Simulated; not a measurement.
# Stress against strain in In2Pt

```yaml
crystal:
  lattice:
    - [0.00000, 3.18200, 3.18200]
    - [3.18200, 0.00000, 3.18200]
    - [3.18200, 3.18200, 0.00000]
  atoms:
    - { symbol: In, position: [0.25000, 0.25000, 0.25000] }
    - { symbol: In, position: [0.75000, 0.75000, 0.75000] }
    - { symbol: Pt, position: [0.00000, 0.00000, 0.00000] }
```

Atom numbers follow the list: In1, In2, Pt3.

The cell is COD entry 9009697, as deposited and not checked against the literature; nothing was relaxed.

No spin–orbit coupling, which matters for the heavy atoms here.

The calculation used DFT, PBEsol, all-electron LAPW, scalar-relativistic.

Sampling and basis: a Γ-centred 11×11×11 k mesh, Fermi–Dirac smearing of 0.08 eV, basis error target 1 meV/atom, no spin polarisation.

The strain is applied along the Cartesian axes of the cell as listed (the other components stay zero). Fractional coordinates are held (clamped ions).

σ is the change of stress from the unstrained cell, whose pressure is 0.51 GPa (positive in compression); in σ tension is positive, so slopes are stress–strain coefficients at that pressure. In a metal the k mesh adds noise.

Only quantities that a quadratic follows smoothly over the whole series are listed; rougher ones are left out.

| εxx = εyy | σzz (GPa) | σxx (GPa) |
| --- | --- | --- |
| -0.0200 | -4.14 | -5.36 |
| -0.0100 | -1.94 | -2.54 |
| 0.0000 | 0.00 | 0.00 |
| 0.0200 | 3.18 | 4.30 |

Task: Fit the series and read off the stiffness at zero strain.

Result: Least-squares fits y = p0 + p1 x + p2 x² to the rows give σzz (GPa): p1 = 183, p2 = -1200; σxx (GPa): p1 = 241, p2 = -1300. So 2 C12 = 183 GPa and C11 + C12 = 241 GPa.

Task: One run, at εxx = εyy = 0.0100, is withheld. Predict its row.

Result: The fits give 1.71, 2.28; the run gave 1.70, 2.27.

Timing: 5 timed runs behind this (inputs of 3 atoms) took 41 s to 2.2 min of wall time each (median 2.2 min), on one thread of Arm Neoverse V1 or Intel Xeon 6975P-C (Granite Rapids). Launch command: `dft run input.yaml --threads 1 --pin off --max-ram 4096MiB --backend cpu --events-out ev --progress --plain --runs-dir out`. The hosts were shared, so the times are rough. The program was a development build.
